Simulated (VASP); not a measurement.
Set up this calculation in VASP 6.6.1, as the native input.

```
Task                   : band structure
Functional             : PBE
Potentials or basis    : VASP PAW PBE potentials, release 64 (Ta_pv, Se)
Cutoff                 : 520 eV
k mesh                 : 7 × 7 × 2
Occupations            : fermi-dirac, width 0.05 eV
Spin                   : no spin polarisation
Further INCAR settings : ALGO = Normal; EDIFF = 1e-07
```

The structure of TaSe2 lies in POSCAR:

```
TaSe2
1.0
    3.4300000000      0.0000000000      0.0000000000
   -1.7150000000      2.9704671350      0.0000000000
    0.0000000000      0.0000000000     12.7100000000
Ta Se
2 4
Direct
    0.0000000000      0.0000000000      0.7500000000
    0.0000000000      0.0000000000      0.2500000000
    0.6666666667      0.3333333333      0.8820000000
    0.3333333333      0.6666666667      0.3820000000
    0.6666666667      0.3333333333      0.6180000000
    0.3333333333      0.6666666667      0.1180000000
```

These files were run (other wordings do the same):

INCAR

```
SYSTEM = TaSe2
PREC = Accurate
ENCUT = 520
EDIFF = 1E-7
ISMEAR = -1
SIGMA = 0.05
LREAL = .False.
LASPH = .True.
NELM = 60
ALGO = Normal
ISIF = 2
LWAVE = .False.
LCHARG = .False.
LMAXMIX = 4
GGA = PE
```

KPOINTS

```
regular mesh
0
Gamma
  7 7 2
  0 0 0
```

KPOINTS_OPT

```
path GMKGALHA,LM,KH
15
line-mode
reciprocal
 0.0000000000  0.0000000000  0.0000000000  G
 0.5000000000  0.0000000000  0.0000000000  M

 0.5000000000  0.0000000000  0.0000000000  M
 0.3333333333  0.3333333333  0.0000000000  K

 0.3333333333  0.3333333333  0.0000000000  K
 0.0000000000  0.0000000000  0.0000000000  G

 0.0000000000  0.0000000000  0.0000000000  G
 0.0000000000  0.0000000000  0.5000000000  A

 0.0000000000  0.0000000000  0.5000000000  A
 0.5000000000  0.0000000000  0.5000000000  L

 0.5000000000  0.0000000000  0.5000000000  L
 0.3333333333  0.3333333333  0.5000000000  H

 0.3333333333  0.3333333333  0.5000000000  H
 0.0000000000  0.0000000000  0.5000000000  A

 0.5000000000  0.0000000000  0.5000000000  L
 0.5000000000  0.0000000000  0.0000000000  M

 0.3333333333  0.3333333333  0.0000000000  K
 0.3333333333  0.3333333333  0.5000000000  H
```

Potentials or basis: VASP PAW PBE potentials, release 64 (Ta_pv, Se).

Launch:

```sh
$ cat potpaw_PBE.64/Ta_pv/POTCAR potpaw_PBE.64/Se/POTCAR > POTCAR
$ mpirun -np 1 vasp_std > vasp.out
```

Results of the run:

- Pressure: 3.3 GPa
- Largest force: 0.114 eV/Å
- Band gap along the path: none (metal or under the smearing width)

Caveat: spin-orbit coupling is left out, which moves the levels of the heavy elements; this functional lacks dispersion, which binds the layers, so the pressure and a relaxed spacing across them are unreliable.

Wall time 17 min on 1 thread of AMD EPYC 7571 (shared host), peak memory 0.27 GiB.
